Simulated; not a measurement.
**InCuTe2: what symmetry allows forces and stress to be**

```yaml
crystal:
  lattice:
    - [4.60998, 0.00000, 0.00000]
    - [0.00000, 4.60998, 0.00000]
    - [0.00000, 0.00000, 6.38121]
  atoms:
    - { symbol: In, position: [0.50000, 0.50000, 0.50000] }
    - { symbol: Cu, position: [0.00000, 0.00000, 0.00000] }
    - { symbol: Te, position: [0.00000, 0.50000, 0.15988] }
    - { symbol: Te, position: [0.50000, 0.00000, 0.84012] }
```

Method: DFT PBEsol, scalar-relativistic, plane waves, PAW.

Cutoff 420 eV; k points 10×10×8 on the computed 4-atom cell (Γ-centred); Gaussian smearing, width 0.10 eV; no spin polarisation.

This distorted cell has space group P-4m2, with 8 operations.

Problem. Without a calculation: in which directions can each atom feel a force?

Solution. A force must be left unchanged by every operation that keeps its atom in place, so it lies in the space that those operations leave fixed. Atoms that the group maps onto each other feel forces of one size.
```tsv
atom	site symmetry	operations at the site	equivalent to atom	allowed force (Cartesian)
In1	-4m2	8	1	none
Cu2	-4m2	8	2	none
Te3	2mm.	4	3	along (0.00, 0.00, 1.00)
Te4	2mm.	4	3	along (0.00, 0.00, 1.00)
```

That leaves 1 independent force component of 12. A relaxation in this cell that keeps the symmetry moves the atoms in these directions alone.

Problem. And the stress tensor?

Solution. It must be invariant under the point group, which leaves 2 independent components: yz, xz, xy vanish; xx = yy.

Problem. Do the computed values obey this?

Solution. Yes. Forces (eV/Å):
```
In1  0.000  0.000  0.000
Cu2  0.000  0.000  0.000
Te3  0.000  0.000  1.641
Te4  0.000  0.000 -1.641
```

Stress (GPa, compression positive, xx yy zz yz xz xy): -2.28 -2.28 -4.77 0.00 0.00 0.00. The program imposes the same operations on density, forces and stress, so this confirms the analysis and is no independent test of the calculation.

Run time: the PBEsol single point behind this (4 atoms in its input) took 27 s on one thread (processor not recorded). The command was `dft run input.yaml --threads 1 --pin off --max-ram 1331MiB --backend cpu --events-out ev --progress --plain --runs-dir out`. The program was a development build.
